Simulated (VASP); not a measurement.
# SnS (Pnma) in VASP: further runs

One crystal, SnS, is run at these levels: LDA; tasks: single point.

All numbers are computed with VASP 6.6.1; they aren't measurements. Logs are shortened: lines on timing, memory, paths and dates and some standing lists are left out, and cuts for length are marked.

**1. The structure**

Symmetry: Pnma, No. 62, orthorhombic system. The conventional cell has a = 11.200 Å, b = 3.987 Å, c = 4.334 Å, α = 90.00°, β = 90.00°, γ = 90.00°. Around Sn (site symmetry m) lie 3 S at 2.63 to 2.67 Å. S (site symmetry m) has 3 Sn at 2.63 to 2.67 Å as nearest neighbours.

**2. Single point, LDA**

INCAR

```
PREC = Accurate
ENCUT = 520
EDIFF = 1E-6
ISMEAR = 0
SIGMA = 0.02
LREAL = False
LASPH = True
NELM = 100
ALGO = Normal
ISIF = 2
LWAVE = False
LCHARG = False
NBANDS = 50
```

KPOINTS

```
Automatic mesh
0
Gamma
  3 7 6
```

POSCAR

```
SnS
1.0
   11.2000000000      0.0000000000      0.0000000000
    0.0000000000      3.9870000000      0.0000000000
    0.0000000000      0.0000000000      4.3340000000
Sn S
4 4
Cartesian
    9.8627200000      2.9902500000      3.8147868000
    6.9372800000      0.9967500000      1.6477868000
    4.2627200000      2.9902500000      2.6862132000
    1.3372800000      0.9967500000      0.5192132000
    1.6710400000      2.9902500000      2.2567138000
    3.9289600000      0.9967500000      0.0897138000
    7.2710400000      2.9902500000      4.2442862000
    9.5289600000      0.9967500000      2.0772862000
```

Potentials or basis: VASP PAW LDA potentials, release 54 (Sn_d, S).

Command:

```console
$ cat potpaw_LDA.54/Sn_d/POTCAR potpaw_LDA.54/S/POTCAR > POTCAR
$ mpirun -np 1 vasp_std > vasp.out
```

OUTCAR:

```text
PREC = Accurate
   ENCUT = 520
   EDIFF = 1E-6
   ISMEAR = 0
   LREAL = False
   LASPH = True
   NELM = 100
   ISIF = 2

 ion  position               nearest neighbor table
   1  0.881  0.750  0.880-   7 2.63   8 2.67   8 2.67   4 3.49   4 3.49
   2  0.619  0.250  0.380-   8 2.63   7 2.67   7 2.67   3 3.49   3 3.49
   3  0.381  0.750  0.620-   5 2.63   6 2.67   6 2.67   2 3.49   2 3.49
   4  0.119  0.250  0.120-   6 2.63   5 2.67   5 2.67   1 3.49   1 3.49
   5  0.149  0.750  0.521-   3 2.63   4 2.67   4 2.67
   6  0.351  0.250  0.021-   4 2.63   3 2.67   3 2.67
   7  0.649  0.750  0.979-   1 2.63   2 2.67   2 2.67
   8  0.851  0.250  0.479-   2 2.63   1 2.67   1 2.67

  LATTYP: Found a simple orthorhombic cell.
 ALAT       =     3.9870000000
 B/A-ratio  =     1.0870328568
 C/A-ratio  =     2.8091296714

  Lattice vectors:

 A1 = (   0.0000000000,   3.9870000000,   0.0000000000)
 A2 = (   0.0000000000,   0.0000000000,   4.3340000000)
 A3 = (  11.2000000000,   0.0000000000,   0.0000000000)

Analysis of symmetry for initial positions (statically):
=====================================================================
 Subroutine PRICEL returns:
 Original cell was already a primitive cell.

 Routine SETGRP: Setting up the symmetry group for a
 simple orthorhombic supercell.

 Subroutine GETGRP returns: Found  8 space group operations
 (whereof  2 operations were pure point group operations)
 out of a pool of  8 trial point group operations.

The static configuration has the point symmetry S_2 .
 The point group associated with its full space group is D_2h.

Analysis of symmetry for dynamics (positions and initial velocities):
=====================================================================
 Subroutine PRICEL returns:
 Original cell was already a primitive cell.

 Routine SETGRP: Setting up the symmetry group for a
 simple orthorhombic supercell.

 Subroutine GETGRP returns: Found  8 space group operations
 (whereof  2 operations were pure point group operations)
 out of a pool of  8 trial point group operations.

The dynamic configuration has the point symmetry S_2 .
 The point group associated with its full space group is D_2h.

 Subroutine INISYM returns: Found  8 space group operations
 (whereof  2 operations are pure point group operations),
 and found     1 'primitive' translations

[... 106 lines left out ...]
   EDIFF  = 0.1E-05   stopping-criterion for ELM
   LREAL  =      F    real-space projection
   EDIFFG = 0.1E-04   stopping-criterion for IOM
   NSW    =      0    number of steps for IOM
   IBRION =     -1    ionic relax: 0-MD 1-quasi-New 2-CG
   NFREE  =      0    steps in history (QN), initial steepest desc. (CG)
   ISIF   =      2    stress and relaxation
   ISYM   =      2    0-nonsym 1-usesym 2-fastsym
   POTIM  = 0.5000    time-step for ionic-motion
   TEBEG  =    0.0;   TEEND  =   0.0 temperature during run
   PSTRESS=    0.0 pullay stress
   NELECT =      80.0000    total number of electrons
   NUPDOWN=      -1.0000    fix difference up-down
   EMIN   =  10.00;   EMAX   =-10.00  energy-range for DOS
   EFERMI =   0.00;   METHOD = LEGACY
   ISMEAR =     0;   SIGMA  =   0.02  broadening in eV -4-tet -1-fermi 0-gaus
   EFERMI_NEDOS =   21; number of points for ismear=-14 and -15
   IALGO  =     38    algorithm
   IMIX   =      4    mixing-type and parameters
     AMIX     =   0.40;   BMIX     =  1.00
     AMIX_MAG =   1.60;   BMIX_MAG =  1.00
  volume/ion in A,a.u.               =      24.19       163.25
  Fermi-wavevector in a.u.,A,eV,Ry     =   1.219515  2.304549 20.234810  1.487217
  Thomas-Fermi vector in A             =   2.354764
   LORBIT       =      0    0 simple, 1 ext, 2 COOP (PROOUT), +10 PAW based schemes
   GGA     = CA    functional components
   LHFCALC =     F    Hartree Fock is set to
   AEXX    =    0.0000 exact exchange contribution
   IVDW    =     0    specifies the selected vdW correction
   LEPSILON=     F    determine dielectric tensor
   LRPA    =     F    only Hartree local field effects (RPA)
 non-spin polarized calculation
 Gauss-broadening in eV      SIGMA  =   0.02
  energy-cutoff  :      520.00
  volume of cell :      193.53
 maximum number of plane-waves:      5248
 NGX is ok and might be reduce to    84
   NGX = 41   NGY = 15   NGZ = 17

 number of electron      80.0000033 magnetization

 Free energy of the ion-electron system (eV)
  ---------------------------------------------------
  ext. energy  EPLUGINS =         0.00000000
  ---------------------------------------------------
  free energy    TOTEN  =       -40.41075344 eV

  energy without entropy =      -40.41075344  energy(sigma->0) =      -40.41075344

 E-fermi :   6.0169     XC(G=0): -10.1567

 val. band max:        5.8756858726   @ k =   0.3333   0.0000   0.5000
 cond. band min:       6.7883978986   @ k =   0.0000   0.2857   0.0000
 fundamental gap:      0.9127120259
 Fermi energy:         6.0168969601

 k-point     1 :       0.0000    0.0000    0.0000
  band No.  band energies     occupation
      1     -15.2136      2.00000
      2     -15.1930      2.00000
      3     -15.1901      2.00000
      4     -15.1803      2.00000
      5     -15.1789      2.00000
      6     -15.1738      2.00000
[... 1261 lines left out ...]
     49      11.0833      0.00000
     50      11.3223      0.00000

 [... further k-points ...]
[... 5 lines left out ...]
  --------------------------------------------------------------------------------------
  -------------------------------------------------------------------------------------
  Total       -2.6457534     -2.9631493     -2.9775926      0.0000000      0.0000000      0.0000000
  in kB      -21.9031600    -24.5307569    -24.6503276      0.0000000      0.0000000      0.0000000
  external PRESSURE =     -23.6947482 kB  Pullay stress =       0.0000000 kB

 VOLUME and BASIS-vectors are now :
 -----------------------------------------------------------------------------
  energy-cutoff  :      520.00
  volume of cell :      193.53
      direct lattice vectors                 reciprocal lattice vectors
    11.200000000  0.000000000  0.000000000     0.089285714  0.000000000  0.000000000
     0.000000000  3.987000000  0.000000000     0.000000000  0.250815149  0.000000000
     0.000000000  0.000000000  4.334000000     0.000000000  0.000000000  0.230733733

 POSITION                                       TOTAL-FORCE (eV/Angst)
 -----------------------------------------------------------------------------------
      9.86272      2.99025      3.81479        -0.034506     -0.000000     -0.034930
      6.93728      0.99675      1.64779         0.034506     -0.000000     -0.034930
      4.26272      2.99025      2.68621        -0.034506      0.000000      0.034930
      1.33728      0.99675      0.51921         0.034506      0.000000      0.034930
      1.67104      2.99025      2.25671        -0.018582     -0.000000     -0.019855
      3.92896      0.99675      0.08971         0.018582     -0.000000     -0.019855
      7.27104      2.99025      4.24429        -0.018582     -0.000000      0.019855
      9.52896      0.99675      2.07729         0.018582     -0.000000      0.019855
 -----------------------------------------------------------------------------------
    total drift:                                0.000000     -0.000000      0.000000

  FREE ENERGIE OF THE ION-ELECTRON SYSTEM (eV)
  ---------------------------------------------------
  free  energy   TOTEN  =       -40.4107534410 eV

  energy  without entropy=      -40.4107534410  energy(sigma->0) =      -40.41075344
```

OSZICAR:

```text
N       E                     dE             d eps       ncg     rms          rms(c)
DAV:   1     0.899707141771E+03    0.89971E+03   -0.36838E+04  3456   0.215E+03
DAV:   2     0.124361410322E+03   -0.77535E+03   -0.74804E+03  3200   0.621E+02
DAV:   3    -0.293537534930E+02   -0.15372E+03   -0.14613E+03  3774   0.212E+02
DAV:   4    -0.412441605041E+02   -0.11890E+02   -0.11682E+02  3854   0.596E+01
DAV:   5    -0.416944731336E+02   -0.45031E+00   -0.44880E+00  3866   0.123E+01    0.115E+01
DAV:   6    -0.404543778174E+02    0.12401E+01   -0.24221E+00  4466   0.789E+00    0.754E+00
DAV:   7    -0.404280100471E+02    0.26368E-01   -0.84975E-01  4162   0.320E+00    0.245E+00
DAV:   8    -0.404114540973E+02    0.16556E-01   -0.96474E-02  4378   0.185E+00    0.461E-01
DAV:   9    -0.404107846472E+02    0.66945E-03   -0.11980E-02  3972   0.637E-01    0.136E-01
DAV:  10    -0.404107474653E+02    0.37182E-04   -0.99100E-04  4582   0.166E-01    0.826E-02
DAV:  11    -0.404107667018E+02   -0.19236E-04   -0.25013E-04  4394   0.708E-02    0.305E-02
DAV:  12    -0.404107531560E+02    0.13546E-04   -0.62944E-05  4192   0.385E-02    0.976E-03
DAV:  13    -0.404107534410E+02   -0.28497E-06   -0.65704E-06  3204   0.147E-02
   1 F= -.40410753E+02 E0= -.40410753E+02  d E =-.801575E-25
```

Run time: 4 min. Hardware: 1 thread of Intel Xeon Platinum 8259CL at 2.50GHz (Skylake/Cascade Lake), shared host; peak memory 0.36 GiB.

Results:

```
Free energy            : -40.4108 eV
Pressure               : -2.4 GPa
Largest force          : 0.049 eV/Å
Band gap on the k mesh : 0.91 eV, indirect (least direct gap 0.95 eV)
```

Forces on the atoms (eV/Å):
```
Sn  -0.035  0.000 -0.035
Sn   0.035  0.000 -0.035
Sn  -0.035  0.000  0.035
Sn   0.035  0.000  0.035
S   -0.019  0.000 -0.020
S    0.019  0.000 -0.020
S   -0.019  0.000  0.020
S    0.019  0.000  0.020
```

Caveat: spin-orbit coupling is left out, which moves the levels of the heavy elements; an odd mesh through Γ misses points on the zone boundary, where band edges often lie.

**3. Single point, LDA**

run.py

```python
from ase.calculators.vasp import Vasp
from ase.dft.bandgap import bandgap
from ase.io import read

atoms = read('SnS.cif', primitive_cell=True, subtrans_included=False)
calc = Vasp(
    directory='calc',
    xc='lda',
    pp='LDA',
    setups='recommended',
    pp_version='54',
    prec='Accurate',
    encut=520,
    ediff=1e-06,
    ismear=0,
    sigma=0.02,
    lreal=False,
    lasph=True,
    nelm=60,
    algo='Normal',
    isif=2,
    lwave=False,
    lcharg=True,
    lelf=True,
    lvhar=True,
    kpts=[3, 7, 6],
    gamma=True,
)
atoms.calc = calc

print('energy (eV):', atoms.get_potential_energy())
print('free energy (eV):', atoms.get_potential_energy(force_consistent=True))
print('forces (eV/A):')
print(atoms.get_forces())
print('stress (eV/A^3, Voigt):', atoms.get_stress())
print('Fermi level (eV):', calc.get_fermi_level())
gap, top, bottom = bandgap(calc)
print('band gap (eV):', gap, 'from (spin, k, band)', top, 'to', bottom)
```

SnS.cif

```cif
data_SnS
_cell_length_a 11.20000000
_cell_length_b 3.98700000
_cell_length_c 4.33400000
_cell_angle_alpha 90.00000000
_cell_angle_beta 90.00000000
_cell_angle_gamma 90.00000000
_space_group_name_H-M_alt 'Pnma'
_space_group_name_Hall '-P 2ac 2n'
_space_group_IT_number 62
loop_
_space_group_symop_operation_xyz
'x,y,z'
'-x,-y,-z'
'-x+1/2,-y,z+1/2'
'x+1/2,y,-z+1/2'
'x+1/2,-y+1/2,-z+1/2'
'-x+1/2,y+1/2,z+1/2'
'-x,y+1/2,-z'
'x,-y+1/2,z'
loop_
_atom_site_label
_atom_site_type_symbol
_atom_site_symmetry_multiplicity
_atom_site_Wyckoff_symbol
_atom_site_fract_x
_atom_site_fract_y
_atom_site_fract_z
_atom_site_occupancy
Sn1 Sn 4 c 0.8806000000 0.7500000000 0.8802000000 1
S1 S 4 c 0.1492000000 0.7500000000 0.5207000000 1
```

Potentials or basis: VASP PAW LDA potentials, release 54 (Sn_d, S).

Command:

```console
$ python run.py
```

Run time: 4.2 min. Hardware: 1 thread of Intel Xeon Platinum 8259CL at 2.50GHz (Skylake/Cascade Lake), shared host; peak memory 0.35 GiB.

The run converged. Its results:

```yaml
Free_energy: -40.4108 eV
Pressure: -2.4 GPa
Largest_force: 0.049 eV/Å
Band_gap_on_the_k_mesh: 0.91 eV, indirect (least direct gap 0.95 eV)
```

Forces on the atoms (eV/Å):
```
Sn  -0.035  0.000 -0.035
Sn   0.035  0.000  0.035
Sn   0.035  0.000 -0.035
Sn  -0.035  0.000  0.035
S   -0.019  0.000 -0.020
S    0.019  0.000  0.020
S    0.019  0.000 -0.020
S   -0.019  0.000  0.020
```

Stress tensor (GPa, compression positive):
```
-2.19  0.00  0.00
 0.00 -2.45  0.00
 0.00  0.00 -2.46
```

Levels at points of the mesh, in eV from the valence-band top:
```
           k point  band 37  band 38  band 39  band 40  band 41  band 42  band 43  band 44
(0.00, 0.00, 0.00)    -1.78    -1.10    -0.68    -0.43     0.93     2.94     2.97     3.04
(0.00, 0.00, 0.50)    -0.89    -0.89    -0.04    -0.04     1.50     1.50     2.01     2.01
```

Caveat: spin-orbit coupling is left out, which moves the levels of the heavy elements; an odd mesh through Γ misses points on the zone boundary, where band edges often lie.

**4. How close it comes**

Step 2. The gap isn't set beside the deposited one, since this odd mesh misses points on the zone boundary.

Step 3. The gap isn't set beside the deposited one, since this odd mesh misses points on the zone boundary.
